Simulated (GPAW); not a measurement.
# BeSe (F-43m) in GPAW: further runs, part 2 of 2

GPAW 26.7.0. Earlier steps stand in the parts before.

## (3) Band structure, PBE

Contents of run.py:

```python
from ase import Atoms
from ase.dft.bandgap import bandgap
from ase.io import write
from ase.units import GPa
from gpaw import GPAW, PW

atoms = Atoms(['Se', 'Be'],
              cell=[[0.0, 2.535, 2.535],
                    [2.535, 0.0, 2.535],
                    [2.535, 2.535, 0.0]],
              scaled_positions=[[0.75, 0.75, 0.75],
                                [0.0, 0.0, 0.0]],
              pbc=True)

calc = GPAW(mode=PW(800),
            xc='PBE',
            kpts={'size': (9, 9, 9), 'gamma': True},
            occupations={'name': 'fermi-dirac', 'width': 0.05},
            nbands=11,
            convergence={'density': 1e-05, 'energy': 1e-05},
            maxiter=150,
            txt='gpaw.txt')
atoms.calc = calc
energy = atoms.get_potential_energy()
forces = atoms.get_forces()
stress = atoms.get_stress()
calc.write('gs.gpw')
write('result.traj', atoms)
print(f'Energy: {energy:.6f} eV')
print('Forces (eV/A):')
print(forces.round(4))
print('Stress (GPa):', (stress / GPa).round(3))
print('Fermi level:', round(calc.get_fermi_level(), 4), 'eV')
print(f'Gap: {bandgap(calc)[0]:.4f} eV, direct: {bandgap(calc, direct=True)[0]:.4f} eV')

path = atoms.cell.bandpath('GXWKGLUWLK,UX', npoints=60, eps=1e-4)
bs_calc = calc.fixed_density(kpts=path, symmetry='off', nbands=20,
                             convergence={'bands': 'CBM+6.0', 'eigenstates': 1e-6}, txt='bands.txt')
bs = bs_calc.band_structure()
bs.write('bs.json')
print(f'Gap on the path: {bandgap(bs_calc)[0]:.4f} eV')
```

Potentials or basis: GPAW PAW data sets (gpaw-data 1.2.1), pw.

On the command line:

```
$ OMP_NUM_THREADS=1 python run.py
```

gpaw.txt:

```text
__  _  _
 | _ |_)|_||  |
 |__||  | ||/\| - 26.7.0

Input parameters:
  mode=PW(ecut=800.0),
  convergence={'density': 1e-05, 'energy': 1e-05},
  kpts=MonkhorstPack(size=(9, 9, 9), gamma=True),
  maxiter=150,
  nbands=11,
  occupations=Occupations(name='fermi-dirac', width=0.05),
  xc=XC(name='PBE')

Diagonalizing LCAO Hamiltonian
Converting LCAO to pw mode

                   Se

       Be

Atoms  # Å, Bohr magnetons
|   | symbol |        x |        y |        z |    initial magnetic moments |
|---|--------|----------|----------|----------|-----------------------------|
| 0 |     Se | 3.802500 | 3.802500 | 3.802500 | ( 0.0000,  0.0000,  0.0000) |
| 1 |     Be | 0.000000 | 0.000000 | 0.000000 | ( 0.0000,  0.0000,  0.0000) |

Unit cell  # Å
| periodic |        x |        y |        z |  lengths |    angles |
|----------|----------|----------|----------|----------|-----------|
|      yes | 0.000000 | 2.535000 | 2.535000 | 3.585031 | 60.000000 |
|      yes | 2.535000 | 0.000000 | 2.535000 | 3.585031 | 60.000000 |
|      yes | 2.535000 | 2.535000 | 0.000000 | 3.585031 | 60.000000 |

Number of symmetries: 24
Symmetry operations  # r_c * U_cc + t_c -> r_c
|    | kind |            matrix            |
|----|------|------------------------------|
|  0 |  E   |  1, 0, 0,  0, 1, 0,  0, 0, 1 |
|  1 |  σ   |  1, 0, 0,  0, 0, 1,  0, 1, 0 |
|  2 |  σ   |  1, 0,-1,  0, 1,-1,  0, 0,-1 |
|  3 |  C3  |  1, 0,-1,  0, 0,-1,  0, 1,-1 |
|  4 |  C3  |  1,-1, 0,  0,-1, 1,  0,-1, 0 |
|  5 |  σ   |  1,-1, 0,  0,-1, 0,  0,-1, 1 |
|  6 |  σ   |  0, 1, 0,  1, 0, 0,  0, 0, 1 |
|  7 |  C3  |  0, 1, 0,  0, 0, 1,  1, 0, 0 |
|  8 |  C2  |  0, 1,-1,  1, 0,-1,  0, 0,-1 |
|  9 |  S4  |  0, 1,-1,  0, 0,-1,  1, 0,-1 |
| 10 |  C3  |  0, 0, 1,  1, 0, 0,  0, 1, 0 |
| 11 |  σ   |  0, 0, 1,  0, 1, 0,  1, 0, 0 |
| 12 |  S4  |  0, 0,-1,  1, 0,-1,  0, 1,-1 |
| 13 |  C3  |  0, 0,-1,  0, 1,-1,  1, 0,-1 |
| 14 |  S4  |  0,-1, 1,  1,-1, 0,  0,-1, 0 |
| 15 |  C2  |  0,-1, 1,  0,-1, 0,  1,-1, 0 |
| 16 |  C3  |  0,-1, 0,  1,-1, 0,  0,-1, 1 |
| 17 |  S4  |  0,-1, 0,  0,-1, 1,  1,-1, 0 |
| 18 |  S4  | -1, 1, 0, -1, 0, 1, -1, 0, 0 |
| 19 |  C3  | -1, 1, 0, -1, 0, 0, -1, 0, 1 |
| 20 |  C3  | -1, 0, 1, -1, 1, 0, -1, 0, 0 |
| 21 |  S4  | -1, 0, 1, -1, 0, 0, -1, 1, 0 |
| 22 |  σ   | -1, 0, 0, -1, 1, 0, -1, 0, 1 |
| 23 |  C2  | -1, 0, 0, -1, 0, 1, -1, 1, 0 |

BZ-sampling:
  Number of BZ points: 729
  Number of IBZ points: 35

  Monkhorst-Pack size: [9, 9, 9]
  Monkhorst-Pack shift: [0, 0, 0]

K-points  # in reciprocal-cell coordinates
|     |                                coordinates |     weight |
|-----|--------------------------------------------|------------|
|   0 | (  0.00000000,   0.00000000,   0.00000000) | 0.00137174 |
[... 71 lines left out ...]
      filter: 1.42  # [Å]
      core: 1.77  # [Å]
    projectors
    | kind |    occ | energy [eV] | rcut [Å] |
    |------|--------|-------------|----------|
    |   2s |  2.000 |      -5.610 |    0.794 |
    |   2p |  0.000 |      -2.018 |    0.794 |
    |    s |        |      21.602 |    0.794 |

    Using partial waves for Be as LCAO basis

Reference energy: -66501.717104  # eV

eigensolver:
  PPCG
  Converge bands: occupied
  niter=2

density mixing:
  MSR1-Mixer
  Pratt-step length: 0.05
  Maximum mixing coefficient: 0.75
  Old densities: 10
  SVD Regularization: 0.005
  Good broyden scale: 1.0
  Trust region scale: 1.0
  Backstep threshold: 4.0
  History deletion threshold: 6.0
  Fourier metric: weight=20.0, sigma=0.015

occupation numbers:
  Fermi-Dirac:
    width: 0.0500  # eV

poisson solver:
  ecut: 6400.0  # eV

xc functional:
  name: PBE with 2 nearest neighbor stencil

convergence criteria:
[... 6 lines left out ...]
|iter     | |      energy | eigst |  dens |
|---------|-|-------------|-------|-------|
|iter:   1| |   -8.855542 | -0.23 |       |
|iter:   2| |   -8.842319 | -2.45 | -0.96 |
|iter:   3| |   -8.749199 | -2.25 | -0.98 |
|iter:   4| |   -8.749634 | -3.11 | -1.56 |
|iter:   5| |   -8.749876 | -4.70 | -2.21 |
|iter:   6| |   -8.749878 | -6.32 | -3.55 |
|iter:   7| |   -8.749878c| -7.54c| -4.01 |
|iter:   8| |   -8.749878c| -7.92c| -4.77 |
|iter:   9| |   -8.749878c| -8.62c| -5.30c|

Converged in 9 steps
Energy contributions relative to reference atoms: (reference = -66501.717104)

Energy contributions:
  Kinetic:          17.463812
  Coulomb:         -15.479742
  Zero:             -0.068370
  External:          0.000000
  Xc:              -10.665579
  Entropy:          -0.000000
  Spinorbit:         0.000000
  ----------------------------
  Free energy:      -8.749878
  Extrapolated:     -8.749878

dipole moment: (-1.252835, -1.252835, -1.252835)  # |e|*Ang

Fermi level: 6.773
Eigenvalues  # (at kpt = [0.000, 0.000, 0.000])
| band index |      eig [eV] | occ [0-2] |
|------------|---------------|-----------|
|          0 |        -8.693 |     2.000 |
|          1 |         5.398 |     2.000 |
|          2 |         5.398 |     2.000 |
|          3 |         5.398 |     2.000 |
|          4 |        10.098 |     0.000 |
|          5 |        10.405 |     0.000 |
|          6 |        10.405 |     0.000 |
|          7 |        10.405 |     0.000 |
|          8 |        17.708 |     0.000 |
|          9 |        18.115 |     0.000 |
|         10 |        18.116 |     0.000 |

Gap: 2.609 eV
Transition (v -> c):
  (s=0, k=0, n=3, [0.00, 0.00, 0.00]) -> (s=0, k=30, n=4, [0.44, 0.44, 0.00])
Direct/indirect transitions are different
Direct gap: 4.700 eV
Transition at: (s=0, k=0, n=3, [0.00, 0.00, 0.00])

Forces  # eV/Ang
|        x |        y |        z |
|----------|----------|----------|
|  0.00000 | -0.00000 | -0.00000 |  # Se   0
| -0.00000 | -0.00000 | -0.00000 |  # Be   1

Stress tensor  # eV/Ang^3
|         x |         y |         z |
|-----------|-----------|-----------|
| -0.037051 |  0.000000 |  0.000000 |
|  0.000000 | -0.037051 |  0.000000 |
|  0.000000 |  0.000000 | -0.037051 |

# Writing to gs.gpw (mode='')
```

Wall time 24 s (1 thread of Arm Neoverse V2, shared host); peak memory 0.21 GiB.

What came out:

| Property | Result |
| --- | --- |
| Free energy | -8.7499 eV |
| Pressure | 5.9 GPa |
| Band gap on the k mesh | 2.61 eV, indirect (least direct gap 4.70 eV) |
| Band gap along the path | 2.53 eV, indirect (least direct gap 4.70 eV) |

Levels at the corners of the path, in eV from the valence-band top:
```
point  band 2  band 3  band 4  band 5  band 6  band 7
    Γ    0.00    0.00    0.00    4.70    5.01    5.01
    X   -5.32   -2.82   -2.82    2.53    4.18   12.10
    W   -4.60   -4.05   -3.51    6.20    7.29    7.39
    K   -4.87   -4.27   -2.36    3.71    6.92    9.94
    Γ    0.00    0.00    0.00    4.70    5.01    5.01
    L   -6.00   -1.15   -1.15    4.50    5.98    5.98
    U   -4.87   -4.27   -2.36    3.71    6.92    9.94
    W   -4.60   -4.05   -3.51    6.20    7.29    7.39
    L   -6.00   -1.15   -1.15    4.50    5.98    5.98
    K   -4.87   -4.27   -2.36    3.71    6.92    9.94
    U   -4.87   -4.27   -2.36    3.71    6.92    9.94
    X   -5.32   -2.82   -2.82    2.53    4.18   12.10
```

Caveat: the mesh misses the band edges, which the band path finds closer together. As with any semilocal functional, this PBE gap is likely too small.

## (4) Equation of state, PBEsol

Contents of run.py:

```python
from ase import Atoms
from ase.eos import EquationOfState
from ase.io import Trajectory
from ase.units import GPa
from gpaw import GPAW, PW, setup_paths

setup_paths.insert(0, '.')

atoms = Atoms(['Se', 'Be'],
              cell=[[0.0, 2.535, 2.535],
                    [2.535, 0.0, 2.535],
                    [2.535, 2.535, 0.0]],
              scaled_positions=[[0.75, 0.75, 0.75],
                                [0.0, 0.0, 0.0]],
              pbc=True)

traj = Trajectory('eos.traj', 'w')
volumes, energies = [], []
for x in [0.94, 0.96, 0.98, 1.0, 1.02, 1.04, 1.06]:
    a = atoms.copy()
    a.set_cell(atoms.cell * x**(1 / 3), scale_atoms=True)
    calc = GPAW(mode=PW(800),
                xc='PBEsol',
                kpts={'size': (9, 9, 9), 'gamma': True},
                occupations={'name': 'fermi-dirac', 'width': 0.05},
                nbands=11,
                convergence={'density': 1e-05, 'energy': 1e-05},
                maxiter=150,
                txt=f'eos-{x:.2f}.txt')
    a.calc = calc
    energies.append(a.get_potential_energy(force_consistent=True))
    volumes.append(a.get_volume())
    p = -a.get_stress()[:3].mean() / GPa
    calc.write(f'eos-{x:.2f}.gpw')
    traj.write(a)
    print(f'{x:.2f} {volumes[-1]:10.4f} A^3 {energies[-1]:14.6f} eV {p:9.3f} GPa', flush=True)

v0, e0, B = EquationOfState(volumes, energies, eos='birchmurnaghan').fit()
print(f'V0 = {v0:.4f} A^3, E0 = {e0:.6f} eV, B0 = {B / GPa:.2f} GPa')
```

Potentials or basis: PAW data sets generated in the run's folder for this functional, pw.

On the command line:

```
$ gpaw-setup -f PBEsol Be Se
$ OMP_NUM_THREADS=1 python run.py
```

The log of the run:

```text
__  _  _
 | _ |_)|_||  |
 |__||  | ||/\| - 26.7.0

Input parameters:
  mode=PW(ecut=800.0),
  convergence={'density': 1e-05, 'energy': 1e-05},
  kpts=MonkhorstPack(size=(9, 9, 9), gamma=True),
  maxiter=150,
  nbands=11,
  occupations=Occupations(name='fermi-dirac', width=0.05),
  xc=XC(name='PBEsol')

Diagonalizing LCAO Hamiltonian
Converting LCAO to pw mode

                   Se

       Be

Atoms  # Å, Bohr magnetons
|   | symbol |        x |        y |        z |    initial magnetic moments |
|---|--------|----------|----------|----------|-----------------------------|
| 0 |     Se | 3.724876 | 3.724876 | 3.724876 | ( 0.0000,  0.0000,  0.0000) |
| 1 |     Be | 0.000000 | 0.000000 | 0.000000 | ( 0.0000,  0.0000,  0.0000) |

Unit cell  # Å
| periodic |        x |        y |        z |  lengths |    angles |
|----------|----------|----------|----------|----------|-----------|
|      yes | 0.000000 | 2.483251 | 2.483251 | 3.511847 | 60.000000 |
|      yes | 2.483251 | 0.000000 | 2.483251 | 3.511847 | 60.000000 |
[... 173 lines left out ...]

Converged in 9 steps
Energy contributions relative to reference atoms: (reference = -66453.858142)

Energy contributions:
  Kinetic:          21.610648
  Coulomb:         -18.847829
  Zero:             -0.016409
  External:          0.000000
  Xc:              -12.087133
  Entropy:          -0.000000
  Spinorbit:         0.000000
  ----------------------------
  Free energy:      -9.340723
  Extrapolated:     -9.340723

dipole moment: (-1.062161, -1.062161, -1.062161)  # |e|*Ang

Fermi level: 7.216
Eigenvalues  # (at kpt = [0.000, 0.000, 0.000])
| band index |      eig [eV] | occ [0-2] |
|------------|---------------|-----------|
|          0 |        -8.517 |     2.000 |
|          1 |         6.038 |     2.000 |
|          2 |         6.038 |     2.000 |
|          3 |         6.038 |     2.000 |
|          4 |        10.993 |     0.000 |
|          5 |        10.993 |     0.000 |
|          6 |        10.993 |     0.000 |
|          7 |        11.075 |     0.000 |
|          8 |        18.555 |     0.000 |
|          9 |        18.887 |     0.000 |
|         10 |        18.888 |     0.000 |

Gap: 2.323 eV
Transition (v -> c):
  (s=0, k=0, n=3, [0.00, 0.00, 0.00]) -> (s=0, k=30, n=4, [0.44, 0.44, 0.00])
Direct/indirect transitions are different
Direct gap: 4.956 eV
Transition at: (s=0, k=0, n=3, [0.00, 0.00, 0.00])

Stress tensor  # eV/Ang^3
|         x |         y |         z |
|-----------|-----------|-----------|
| -0.058468 | -0.000000 |  0.000000 |
| -0.000000 | -0.058468 |  0.000000 |
|  0.000000 |  0.000000 | -0.058468 |

# Writing to eos-0.94.gpw (mode='')
```

stdout:

```text
0.94    30.6261 A^3      -9.340723 eV     9.368 GPa
0.96    31.2777 A^3      -9.374070 eV     7.046 GPa
0.98    31.9293 A^3      -9.398412 eV     4.937 GPa
1.00    32.5810 A^3      -9.414573 eV     3.021 GPa
1.02    33.2326 A^3      -9.423303 eV     1.278 GPa
1.04    33.8842 A^3      -9.425268 eV    -0.307 GPa
1.06    34.5358 A^3      -9.421081 eV    -1.749 GPa
V0 = 33.7575 A^3, E0 = -9.425386 eV, B0 = 79.76 GPa
```

Wall time 73 s (1 thread of Arm Neoverse V2, shared host); peak memory 0.18 GiB.

What came out:

```
Equilibrium volume                      : 16.88 Å³/atom
Bulk modulus                            : 80 GPa
Pressure derivative of the bulk modulus : 3.9
```

Energy against volume, from the lowest point:
| volume (Å³/atom) | energy (meV/atom) |
| --- | --- |
| 15.313 | 42.27 |
| 15.639 | 25.60 |
| 15.965 | 13.43 |
| 16.290 | 5.35 |
| 16.616 | 0.98 |
| 16.942 | 0.00 |
| 17.268 | 2.09 |

Zero-point motion and thermal expansion aren't in these numbers.

## (5) Summary

| task | level | potentials or basis | band path | band points | gap on the mesh (eV) | pressure (GPa) |
| --- | --- | --- | --- | --- | --- | --- |
| band structure | LDA | the program's PAW data sets (release 1.2.1) made for this functional, pw | GXWKGLUWLK,UX | 60 | 2.47 | 1.1 |
| band structure | PBE | GPAW PAW data sets (gpaw-data 1.2.1), pw | GXWKGLUWLK,UX | 60 | 2.61 | 5.9 |
| equation of state | PBEsol | PAW data sets generated in the run's folder for this functional, pw | - | - | - | - |

Alike in all rows: no spin polarisation; cell as given; k mesh 9 × 9 × 9; cutoff (eV) 800; smearing fermi-dirac 0.05 eV.

Caveats: the mesh misses the band edges, which the band path finds closer together (some runs).

Total energies depend on the potentials used, so only differences within one code and one set of settings carry meaning.
